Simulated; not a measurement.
# MnPt3 (Pm-3m): which magnetic order lies lowest

An exercise on one series of results from a longer session: the logs are not shown, and one member is left open.

Computed with an electronic-structure code (DFT r²SCAN, scalar-relativistic, plane waves, PAW, unless a step's input says otherwise).

## The structure to begin with

The structure is cubic, space group Pm-3m (No. 221). Conventional cell: a = 3.909 Å, b = 3.909 Å, c = 3.909 Å, α = 90.00°, β = 90.00°, γ = 90.00°. Mn (site symmetry m-3m) is surrounded by 12 Pt at 2.76 Å. Pt (site symmetry 4/mmm) is surrounded by 4 Mn at 2.76 Å and 8 Pt at 2.76 Å.

Structure file:

```xyz
4
Lattice="3.9092 0.0000 0.0000 0.0000 3.9092 0.0000 0.0000 0.0000 3.9092" Properties=species:S:1:pos:R:3 pbc="T T T"
Mn    0.0000    0.0000    0.0000
Pt    0.0000    1.9546    1.9546
Pt    1.9546    0.0000    1.9546
Pt    1.9546    1.9546    0.0000
```

This cell comes from an earlier session at r²SCAN: 14.935 Å³/atom at -0.02 GPa, on a 10×10×10 mesh.

Set-up of the first run:

Contents of input.yaml:

```yaml
crystal:
  lattice:
    - [0.0, 3.9091870611, 3.9091870611]
    - [3.9091870611, 0.0, 3.9091870611]
    - [3.9091870611, 3.9091870611, 0.0]
  atoms:
    - { symbol: Mn, position: [0.0, 0.0, 0.0], spin: 3.5 }
    - { symbol: Pt, position: [0.5, 0.0, 0.0] }
    - { symbol: Pt, position: [0.0, 0.5, 0.0] }
    - { symbol: Pt, position: [0.0, 0.0, 0.5] }
    - { symbol: Mn, position: [0.5, 0.5, 0.5], spin: 3.5 }
    - { symbol: Pt, position: [1.0, 0.5, 0.5] }
    - { symbol: Pt, position: [0.5, 1.0, 0.5] }
    - { symbol: Pt, position: [0.5, 0.5, 1.0] }
basis:
  ecutwfc: 500
  ecutrho_ratio: 4
kpoints:
  mp_grid: { grid: [8, 8, 8] }
hamiltonian:
  xc: r2scan
scf:
  occupations: { method: gaussian, width: 0.05 }
  lower_state_search: "off"
output:
  forces: true
  stress: true
  eigenvalues: true
  populations: true
magnetization:
  spin_polarized: true
```

The run is started by

```bash
$ dft run input.yaml --threads 2 --pin off --max-ram 5120MiB --backend cpu --events-out ev --progress --plain --runs-dir out
```

Among the steps run: Ferromagnetic, larger cell; Antiferromagnetic, propagation vector (1/2, 1/2, 1/2); Antiferromagnetic, propagation vector (0, 1/2, 1/2); No spin polarisation.

One table of the session follows, with a row left open; its other results are not shown here.

```
                                                order  above the lowest (meV/atom)  largest moment (μB)  pressure (GPa)
                                        ferromagnetic                          0.0                 4.06             0.0
antiferromagnetic, propagation vector (1/2, 1/2, 1/2)                            ?                    ?               ?
  antiferromagnetic, propagation vector (0, 1/2, 1/2)                          5.6                 4.11             0.5
                                 no spin polarisation                        699.8                 0.00           -13.0
```

**Question.** Estimate the row for antiferromagnetic, propagation vector (1/2, 1/2, 1/2).

As computed: above the lowest (meV/atom): 54.5; largest moment (μB): 4.16; pressure (GPa): 1.9. In the column «above the lowest (meV/atom)» it lies between antiferromagnetic, propagation vector (0, 1/2, 1/2) (5.6) and no spin polarisation (699.8).

The first row is the run of the earlier session that started with parallel moments (-10379.1050 eV/atom).

To keep in mind: Only these orders were tried, at zero temperature; the one found in experiment may not be among them. Warnings in the runs' records: stability check not made.

Timing: 6 of the runs behind this (r2SCAN single point; inputs of 4 to 8 atoms) needed 21 s to 6.1 min of wall time each (median 2.5 min), on 2 threads of Arm Neoverse N1. The hosts were shared, so the times are rough. The program was a development build.
